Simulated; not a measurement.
**TlGaTe2: short molecular dynamics**

Aim: for TlGaTe2, follow short trajectories in a supercell.

Method: DFT PBE+D3(BJ), scalar-relativistic, plane waves, PAW.

## Step 1: The starting structure

The structure is tetragonal, space group I4/mcm (No. 140). Conventional cell: a = 8.429 Å, b = 8.429 Å, c = 6.865 Å, α = 90.00°, β = 90.00°, γ = 90.00°. Around Tl (site symmetry 422) lie 2 Tl at 3.43 Å and 8 Te at 3.57 Å. Ga (site symmetry -42m) is surrounded by 4 Te at 2.66 Å. Te (site symmetry m2m) is surrounded by 2 Ga at 2.66 Å and 4 Tl at 3.57 Å.

Coordinates:

```
Tl Ga Te
1.0
    -4.21450    4.21450    3.43250
     4.21450   -4.21450    3.43250
     4.21450    4.21450   -3.43250
Tl Ga Te
2 2 4
Direct
  0.75000 0.75000 0.00000
  0.25000 0.25000 0.00000
  0.25000 0.75000 0.50000
  0.75000 0.25000 0.50000
  0.17000 0.67000 0.84000
  0.67000 0.83000 0.50000
  0.83000 0.33000 0.16000
  0.33000 0.17000 0.50000
```

Source of the structure: the Crystallography Open Database.

## Step 2: A first look at the start

Input file input.yaml:

```yaml
crystal:
  lattice:
    - [-4.2145, 4.2145, 3.4325]
    - [4.2145, -4.2145, 3.4325]
    - [4.2145, 4.2145, -3.4325]
  atoms:
    - { symbol: Tl, position: [0.75, 0.75, 0.0] }
    - { symbol: Tl, position: [0.25, 0.25, 0.0] }
    - { symbol: Ga, position: [0.25, 0.75, 0.5] }
    - { symbol: Ga, position: [0.75, 0.25, 0.5] }
    - { symbol: Te, position: [0.17, 0.67, 0.84] }
    - { symbol: Te, position: [0.67, 0.83, 0.5] }
    - { symbol: Te, position: [0.83, 0.33, 0.16] }
    - { symbol: Te, position: [0.33, 0.17, 0.5] }
basis:
  ecutwfc: 420
kpoints:
  mp_grid: { grid: [4, 4, 4] }
hamiltonian:
  xc: pbe
  dispersion: d3bj
scf:
  occupations: { method: gaussian, width: 0.1 }
output:
  forces: true
  stress: true
  eigenvalues: true
```

Run with:

```sh
$ dft run input.yaml --threads 4 --pin off --max-ram 5120MiB --backend cpu --events-out ev --progress --plain --runs-dir out
```

Standard output:

```text
[... 36 lines left out ...]
SCF 1 converged in 7 iterations: F = -58379.912223 eV  dr2 = 2.32e-8
SCF converged after 7 iterations
Free energy (F): -58379.912223 eV
Harris-Foulkes:  -58379.912223 eV  (|F-HF|=4.53e-9)
Internal energy: -58379.912214 eV  (E = F + TS)
E sigma→0 (E₀):  -58379.912219 eV
Entropy (-TS):   -0.000008 eV (-0.001 meV/atom)
Fermi energy:    8.442580 eV
--- Per-component energies (eV) ---
  E_band       = -1192.820972
  E_kinetic    = 1617.355896
  E_local      = -11391.386944  (includes V_loc(G=0)·N_el)
  E_nonlocal   = 245.014416
  E_hartree    = 6019.082872
  E_xc         = -1097.122751
  E_vxc        = -816.602728  (∫ρ·V_xc dr)
  E_paw        = -42953.639043  (= ΣΔE_a)
  E_vpaw       = -2885.374182  (= ΣTr[D̂ρ^β])
  E_aug_tail   = -0.000909  (compensation charges beyond the density's cutoff)
  E_ewald      = -10816.351031
  E_disp       = -2.864721  (pairwise vdW)
  E_smearing   = -0.000008  (= −TS)
  E_closure    = -0.000000  (closes the sum)
  Σ components = -58379.912223   (vs F -58379.912223, Δ=0.00e0)
--- Forces (eV/Å), atoms counted from 1 ---
  atom   1  Tl     0.00000000    -0.00000000     0.00000000
  atom   2  Tl     0.00000000     0.00000000     0.00000000
  atom   3  Ga    -0.00000000     0.00000000     0.00000000
  atom   4  Ga     0.00000000     0.00000000     0.00000000
  atom   5  Te     0.12953426     0.12953426     0.00000000
  atom   6  Te    -0.12953426     0.12953426    -0.00000000
  atom   7  Te    -0.12953426    -0.12953426     0.00000000
  atom   8  Te     0.12953426    -0.12953426     0.00000000
  max |Σ_I F_I| component: 5.55e-17 eV/Å
--- Stress (GPa, compression-positive) ---
        0.000163       0.000000      -0.000000
        0.000000       0.000163       0.000000
        0.000000      -0.000000      -0.222545
  P = ⅓ Tr σ = -0.0741 GPa (-0.741 kbar)
--- Band table (eV; the first three rows and the last of 13) ---
  k-point 0: bands = ["-28.1961", "-28.1961", "-28.1951", "-28.1937", "-28.1920", "-28.1916", "-28.1898", "-28.1898", "-28.1262", "-28.1252", "-28.1249", "-28.1249", "-28.0885", "-28.0885", "-28.0884", "-28.0874", "-28.0815", "-28.0813", "-28.0795", "-28.0795", "-6.8109", "-6.8109", "-6.7678", "-6.7630", "-6.7262", "-6.7243", "-6.7243", "-6.7013", "-6.6951", "-6.6697", "-3.9030", "-3.0996", "-3.0140", "-3.0140", "-3.0071", "-2.7818", "-2.7555", "-2.7527", "-2.6929", "-2.6929", "-2.5927", "-2.1919", "-1.8869", "-1.8869", "1.6540", "2.2124", "3.9215", "3.9480", "4.0368", "4.5529", "4.5529", "4.8141", "4.8141", "5.4104", "7.1853", "7.1853", "7.3517", "7.5358", "10.5684", "11.0308", "11.1893", "11.3621", "11.3621", "12.2356", "12.2356", "13.4238", "13.4837", "13.4837"]
  k-point 1: bands = ["-28.1966", "-28.1961", "-28.1946", "-28.1938", "-28.1919", "-28.1915", "-28.1901", "-28.1898", "-28.1261", "-28.1254", "-28.1249", "-28.1248", "-28.0885", "-28.0885", "-28.0882", "-28.0876", "-28.0814", "-28.0811", "-28.0797", "-28.0795", "-6.8109", "-6.8106", "-6.7678", "-6.7619", "-6.7267", "-6.7244", "-6.7243", "-6.7014", "-6.6951", "-6.6698", "-3.7607", "-3.1000", "-3.0450", "-2.9731", "-2.9721", "-2.7996", "-2.7559", "-2.7531", "-2.6939", "-2.6929", "-2.5951", "-2.2789", "-2.0819", "-1.9259", "1.7296", "2.0450", "3.3243", "3.4829", "4.3045", "4.7615", "5.1348", "5.3116", "5.6729", "5.8251", "6.5203", "7.3198", "7.4745", "7.7568", "9.9474", "9.9531", "10.3440", "11.3365", "11.5132", "12.0463", "12.2456", "12.7893", "12.9273", "13.4104"]
  k-point 2: bands = ["-28.1969", "-28.1961", "-28.1943", "-28.1938", "-28.1918", "-28.1911", "-28.1905", "-28.1898", "-28.1259", "-28.1257", "-28.1249", "-28.1247", "-28.0886", "-28.0883", "-28.0881", "-28.0878", "-28.0814", "-28.0805", "-28.0803", "-28.0795", "-6.8109", "-6.8102", "-6.7678", "-6.7607", "-6.7270", "-6.7244", "-6.7243", "-6.7014", "-6.6950", "-6.6699", "-3.5570", "-3.1019", "-3.0555", "-2.9825", "-2.9150", "-2.8326", "-2.7592", "-2.7506", "-2.6948", "-2.6928", "-2.5974", "-2.4704", "-2.2031", "-1.9667", "1.9104", "1.9593", "2.7131", "3.2624", "4.6910", "4.9841", "5.4056", "5.9441", "6.2468", "6.4962", "6.5821", "7.3047", "7.3657", "7.3744", "9.2923", "9.5114", "10.2150", "10.3841", "10.5990", "11.5459", "12.7809", "12.8972", "13.3408", "13.3699"]
  k-point 12: bands = ["-28.1972", "-28.1962", "-28.1938", "-28.1938", "-28.1913", "-28.1910", "-28.1905", "-28.1905", "-28.1257", "-28.1257", "-28.1252", "-28.1245", "-28.0884", "-28.0883", "-28.0883", "-28.0878", "-28.0807", "-28.0803", "-28.0803", "-28.0803", "-6.8102", "-6.8102", "-6.7678", "-6.7582", "-6.7278", "-6.7244", "-6.7244", "-6.7019", "-6.6950", "-6.6701", "-3.3361", "-3.1002", "-2.9375", "-2.9375", "-2.7886", "-2.7647", "-2.7471", "-2.6946", "-2.6946", "-2.6223", "-2.6042", "-2.5331", "-2.5331", "-2.4368", "1.2393", "1.4886", "2.7509", "4.3011", "5.1834", "6.0310", "6.0310", "6.0972", "6.1120", "6.1120", "6.7560", "6.7560", "7.7137", "8.2113", "8.6739", "9.5647", "11.0081", "11.0278", "11.0278", "11.1168", "11.1168", "11.7901", "11.7960", "11.7960"]
```

It took 3.2 s on 4 threads of an x86-64 CPU, shared host; peak memory 0.87 GiB.

No relaxation comes first: the listed cell is the starting point.

(Continued in part 2 of 2.)
